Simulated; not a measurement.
NbAs2: dependence on the functional

Method: plane-wave DFT with PAW. The atoms stay where they are, in a cell that isn't relaxed at these levels; pressure is positive in compression.

```
Nb As
1.0
     4.67850   -1.69115    0.00000
     4.67850    1.69115    0.00000
    -3.83223    0.00000    6.78449
Nb As
2 4
Direct
  0.84440 0.84440 0.30440
  0.15560 0.15560 0.69560
  0.07290 0.20690 0.02570
  0.79310 0.92710 0.97430
  0.60680 0.58280 0.39280
  0.41720 0.39320 0.60720
```

```
occupation rule : Gaussian smearing, 0.1 eV
spin treatment  : unpolarised
```

```json
{"functional": "PBE", "mesh": "12×12×6", "cutoff (eV)": "420", "gap on mesh (eV)": "metal", "P (GPa)": "4.8", "largest force (eV/Å)": "1.049"}
{"functional": "LDA", "mesh": "12×12×6", "cutoff (eV)": "420", "gap on mesh (eV)": "metal", "P (GPa)": "-3.0", "largest force (eV/Å)": "0.988"}
{"functional": "PBEsol", "mesh": "12×12×6", "cutoff (eV)": "420", "gap on mesh (eV)": "metal", "P (GPa)": "-0.3", "largest force (eV/Å)": "1.017"}
{"functional": "r2SCAN", "mesh": "12×12×6", "cutoff (eV)": "500", "gap on mesh (eV)": "metal", "P (GPa)": "3.4", "largest force (eV/Å)": "1.097"}
```

Rough cost on one shared core, as a multiple of the first run's: LDA 0.6, PBEsol 0.8, r2SCAN 1.2.

Wall times with 6 atoms in the input: LDA single point, 50 s; PBEsol single point, 66 s; PBE single point, 83 s; r2SCAN single point, 1.7 min. They ran on one thread of Intel Xeon 6975P-C (Granite Rapids). This isn't a like-for-like benchmark. The hosts were shared, and the program was a development build.
